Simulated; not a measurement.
# SnS (Pnma): further runs, part 2 of 2

The steps go on from the part before.

## (10) Band structure, PBE

File input.yaml:

```yaml
crystal:
  lattice:
    - [11.2, 0.0, 0.0]
    - [0.0, 3.987, 0.0]
    - [0.0, 0.0, 4.334]
  atoms:
    - { symbol: Sn, position: [0.8806, 0.75, 0.8802] }
    - { symbol: Sn, position: [0.6194, 0.25, 0.3802] }
    - { symbol: Sn, position: [0.3806, 0.75, 0.6198] }
    - { symbol: Sn, position: [0.1194, 0.25, 0.1198] }
    - { symbol: S, position: [0.1492, 0.75, 0.5207] }
    - { symbol: S, position: [0.3508, 0.25, 0.0207] }
    - { symbol: S, position: [0.6492, 0.75, 0.9793] }
    - { symbol: S, position: [0.8508, 0.25, 0.4793] }
hamiltonian:
  xc: pbe
  pseudopotentials: { kind: nc, accuracy: standard }
kpoints:
  mp_grid: { grid: [3, 7, 6] }
  band_path:
    path:
      - [[0.0, 0.0, 0.0], [0.0, 0.5, 0.0], [0.0, 0.5, 0.5], [0.0, 0.0, 0.5], [0.0, 0.0, 0.0], [0.5, 0.0, 0.0], [0.5, 0.5, 0.0], [0.5, 0.5, 0.5], [0.5, 0.0, 0.5], [0.5, 0.0, 0.0]]
      - [[0.0, 0.0, 0.5], [0.5, 0.0, 0.5]]
      - [[0.5, 0.5, 0.0], [0.0, 0.5, 0.0]]
      - [[0.0, 0.5, 0.5], [0.5, 0.5, 0.5]]
    npoints: 10
scf:
  occupations: { method: fermi_dirac, width: 0.05 }
  n_extra_bands: 20
output:
  forces: true
  stress: true
  eigenvalues: true
  fatbands: false
```

Potentials or basis: PseudoDojo standard (PBE files).

Launch:

```
dft run input.yaml --threads 2 --pin off --max-ram 5120MiB --backend cpu --events-out ev --progress --plain --runs-dir out
```

Output:

```text
Warning: RAYON_NUM_THREADS=2 ignored (pool sized by the plan → 2); use --threads N
scf.n_extra_bands = 20 over 40 filled bands (N_el = 80.0): the run solves 60 bands
Engine: dft, aarch64-unknown-linux-gnu
Pseudopotentials: kind: nc
Pseudopotential: Sn, nc, valence charge 14, recommended cutoff 979.609905 eV (normal), Sn.nc.paw (PseudoDojo's, or run here from an input of PseudoDojo's; its table is named by hamiltonian.pseudopotentials.accuracy)
Pseudopotential: S, nc, valence charge 6, recommended cutoff 770 eV (normal), S.nc.paw (PseudoDojo's, or run here from an input of PseudoDojo's; its table is named by hamiltonian.pseudopotentials.accuracy)
Functional definition: PBE
  parameter kappa = 0.804
  parameter beta = 0.06672455060314922
  exchange = pbe_x(kappa = kappa, mu = beta*pi^2/3)
  correlation = pbe_c(beta = beta)
Crystal: 8 atoms, lattice volume = 193.532 Å³
Basis set: ecut = 979.609905 eV, 13447 PW (Γ), exchange–correlation on 240×90×90 points (8 copies of the dense FFT grid, shifted against one another)
Bands: 60, of which v1, the nominal top of the filled ones, is band 40 counted from 1 (39 counted from 0)
Symmetry: 8 space group operations
Space group: Pnma (ITA 62), of the structure as read, at distance tolerance 5.8e-5 Å
k-points: 32 of 126
Non-local potential: Sn, projectors of the file, l = 0: 2, l = 1: 2, l = 2: 2, l = 3: 2
Non-local potential: S, projectors of the file, l = 0: 2, l = 1: 2, l = 2: 2
[... 20 lines left out ...]
Fermi energy:    8.894691 eV
--- Per-component energies (eV) ---
  E_band       = -390.779102
  E_kinetic    = 5537.786422
  E_local      = -4497.646222  (includes V_loc(G=0)·N_el)
  E_nonlocal   = -4112.032161
  E_hartree    = 2189.734379
  E_xc         = -2744.686980
  E_vxc        = -1698.353144  (∫ρ·V_xc dr)
  E_ewald      = -6155.470652
  E_smearing   = -0.000006  (= −TS)
  E_closure    = 0.000000  (closes the sum)
  Σ components = -9782.315219   (vs F -9782.315219, Δ=0.00e0)
--- Forces (eV/Å), atoms counted from 1 ---
  atom   1  Sn     0.12030918     0.00000000     0.07470441
  atom   2  Sn    -0.12030918     0.00000000     0.07470441
  atom   3  Sn     0.12030918     0.00000000    -0.07470441
  atom   4  Sn    -0.12030918     0.00000000    -0.07470441
  atom   5  S     -0.11437297     0.00000000     0.07722941
  atom   6  S      0.11437297     0.00000000     0.07722941
  atom   7  S     -0.11437297     0.00000000    -0.07722941
  atom   8  S      0.11437297     0.00000000    -0.07722941
  max |Σ_I F_I| component: 4.16e-17 eV/Å
--- Stress (GPa, compression-positive) ---
        2.497199       0.000000       0.000000
        0.000000       2.293146       0.000000
        0.000000       0.000000       2.107697
  P = ⅓ Tr σ = 2.2993 GPa (22.993 kbar)
--- Band table (eV; the first three rows and the last of 32) ---
  k-point 0: bands = ["-12.8481", "-12.8285", "-12.8256", "-12.8167", "-12.8111", "-12.8070", "-12.8059", "-12.8055", "-12.8049", "-12.8033", "-12.7990", "-12.7920", "-12.7873", "-12.7834", "-12.7641", "-12.7639", "-12.7516", "-12.7505", "-12.7444", "-12.7321", "-5.4012", "-5.0787", "-4.1385", "-3.6431", "1.2089", "2.2884", "2.8951", "3.7647", "3.7842", "4.8229", "4.9245", "5.0034", "5.2771", "5.3187", "6.0351", "6.3227", "6.5456", "7.2669", "7.6588", "7.9220", "9.3894", "11.3900", "11.4351", "11.4950", "11.8085", "12.1771", "12.5985", "13.3806", "13.4938", "13.7295", "14.0763", "14.7175", "14.8592", "14.9860", "15.3434", "15.7185", "15.7222", "16.7479", "17.0239", "17.0386"]
  k-point 1: bands = ["-12.8458", "-12.8273", "-12.8261", "-12.8164", "-12.8129", "-12.8094", "-12.8061", "-12.8036", "-12.8027", "-12.8002", "-12.7994", "-12.7922", "-12.7864", "-12.7831", "-12.7654", "-12.7615", "-12.7527", "-12.7520", "-12.7434", "-12.7329", "-5.2721", "-4.9589", "-4.1284", "-3.6845", "0.8166", "2.0257", "2.4673", "3.1266", "3.5847", "5.0274", "5.0884", "5.4642", "5.5409", "5.9716", "6.1175", "6.5781", "6.7014", "7.3415", "7.7820", "7.9226", "9.5645", "10.5510", "11.4864", "11.5323", "11.5409", "11.6773", "12.7254", "12.8684", "12.9113", "13.6278", "14.0025", "14.0962", "14.4924", "15.0948", "15.2791", "15.6757", "15.8345", "16.5789", "16.9030", "17.4020"]
  k-point 2: bands = ["-12.8401", "-12.8284", "-12.8244", "-12.8172", "-12.8161", "-12.8143", "-12.8070", "-12.8035", "-12.7994", "-12.7958", "-12.7934", "-12.7913", "-12.7867", "-12.7820", "-12.7648", "-12.7584", "-12.7568", "-12.7538", "-12.7410", "-12.7350", "-4.9228", "-4.6332", "-4.1941", "-3.8591", "0.3371", "1.2775", "1.6714", "2.4078", "3.8779", "5.2799", "5.5259", "5.8473", "6.2271", "6.2668", "6.3855", "6.5593", "7.0369", "7.8982", "7.9186", "8.3476", "9.6378", "10.2574", "10.3217", "10.6942", "11.0022", "11.4890", "11.4956", "12.1367", "12.7244", "12.9113", "13.6472", "14.3645", "14.9405", "15.5678", "15.9899", "16.2155", "16.4080", "16.4483", "17.1088", "17.4126"]
  k-point 31: bands = ["-12.8432", "-12.8432", "-12.8374", "-12.8374", "-12.8095", "-12.8095", "-12.8030", "-12.8030", "-12.7934", "-12.7934", "-12.7898", "-12.7898", "-12.7718", "-12.7718", "-12.7660", "-12.7660", "-12.7461", "-12.7461", "-12.7395", "-12.7395", "-3.9253", "-3.9253", "-3.8516", "-3.8516", "1.4706", "1.4706", "1.8222", "1.8222", "3.5474", "3.5474", "3.9686", "3.9686", "4.5587", "4.5587", "5.0156", "5.0156", "6.4833", "6.4833", "6.9903", "6.9903", "10.9207", "10.9207", "11.4684", "11.4684", "12.8651", "12.8651", "13.0044", "13.0044", "14.6765", "14.6765", "14.8553", "14.8553", "15.0914", "15.0914", "16.0583", "16.0583", "17.9138", "17.9138", "18.6544", "18.6544"]
```

It took 1.9 min on 2 threads of Arm Neoverse V1, shared host; peak memory 2.4 GiB.

Results:

* Free energy: -9782.3152 eV
* Pressure: 2.3 GPa
* Largest force: 0.142 eV/Å
* Band gap on the k mesh: 0.95 eV, indirect (least direct gap 1.01 eV)
* Band gap along the path: 0.80 eV, indirect (least direct gap 0.93 eV)

Forces in eV/Å, atoms in the order of the input:
```
Sn   0.120  0.000  0.075
Sn  -0.120  0.000  0.075
Sn   0.120  0.000 -0.075
Sn  -0.120  0.000 -0.075
S   -0.114  0.000  0.077
S    0.114  0.000  0.077
S   -0.114  0.000 -0.077
S    0.114  0.000 -0.077
```

Levels at the corners of the path, in eV from the valence-band top:
| point | band 36 | band 37 | band 38 | band 39 | band 40 | band 41 | band 42 | band 43 | band 44 | band 45 |
| --- | --- | --- | --- | --- | --- | --- | --- | --- | --- | --- |
| Γ | -2.15 | -1.93 | -1.21 | -0.82 | -0.55 | 0.91 | 2.92 | 2.96 | 3.02 | 3.33 |
| X | -2.09 | -1.04 | -1.04 | -0.95 | -0.95 | 1.25 | 1.25 | 1.65 | 1.65 | 2.15 |
| S | -3.39 | -2.42 | -2.42 | -1.48 | -1.48 | 2.78 | 2.78 | 2.96 | 2.96 | 4.53 |
| Y | -1.81 | -0.99 | -0.99 | -0.11 | -0.11 | 1.49 | 1.49 | 1.97 | 1.97 | 2.17 |
| Γ | -2.15 | -1.93 | -1.21 | -0.82 | -0.55 | 0.91 | 2.92 | 2.96 | 3.02 | 3.33 |
| Z | -2.29 | -2.14 | -2.14 | -0.64 | -0.64 | 2.63 | 2.63 | 2.69 | 2.69 | 4.04 |
| U | -2.42 | -1.10 | -1.10 | -1.10 | -1.10 | 1.63 | 1.63 | 1.63 | 1.63 | 2.57 |
| R | -3.91 | -1.67 | -1.67 | -1.67 | -1.67 | 2.62 | 2.62 | 2.62 | 2.62 | 4.49 |
| T | -2.19 | -0.79 | -0.79 | -0.07 | -0.07 | 1.44 | 1.44 | 1.93 | 1.93 | 2.21 |
| Z | -2.29 | -2.14 | -2.14 | -0.64 | -0.64 | 2.63 | 2.63 | 2.69 | 2.69 | 4.04 |
| Y | -1.81 | -0.99 | -0.99 | -0.11 | -0.11 | 1.49 | 1.49 | 1.97 | 1.97 | 2.17 |
| T | -2.19 | -0.79 | -0.79 | -0.07 | -0.07 | 1.44 | 1.44 | 1.93 | 1.93 | 2.21 |
| U | -2.42 | -1.10 | -1.10 | -1.10 | -1.10 | 1.63 | 1.63 | 1.63 | 1.63 | 2.57 |
| X | -2.09 | -1.04 | -1.04 | -0.95 | -0.95 | 1.25 | 1.25 | 1.65 | 1.65 | 2.15 |
| S | -3.39 | -2.42 | -2.42 | -1.48 | -1.48 | 2.78 | 2.78 | 2.96 | 2.96 | 4.53 |
| R | -3.91 | -1.67 | -1.67 | -1.67 | -1.67 | 2.62 | 2.62 | 2.62 | 2.62 | 4.49 |

Caveat: the k mesh misses the band edges, so the gap on the mesh is wider than the one along the path; spin-orbit coupling is left out, which moves the levels of the heavy elements.

## (11) Comparison with measurements

Step 10. Measured gap of SnS: 1.16 eV (indirect; 20 K; “Linear dichroism of the optical properties of SnS and SnSe van der Waals crystals”, 2024, arxiv:2409.17412). This calculation gives 0.80 eV (-0.36 eV). 2 values of this kind are on record (1.09 to 1.16 eV); this one was drawn at random. Spin-orbit coupling on Sn is left out. The value is that of PBE, without temperature or zero-point motion. Semilocal functionals fall short of measured gaps as a rule.
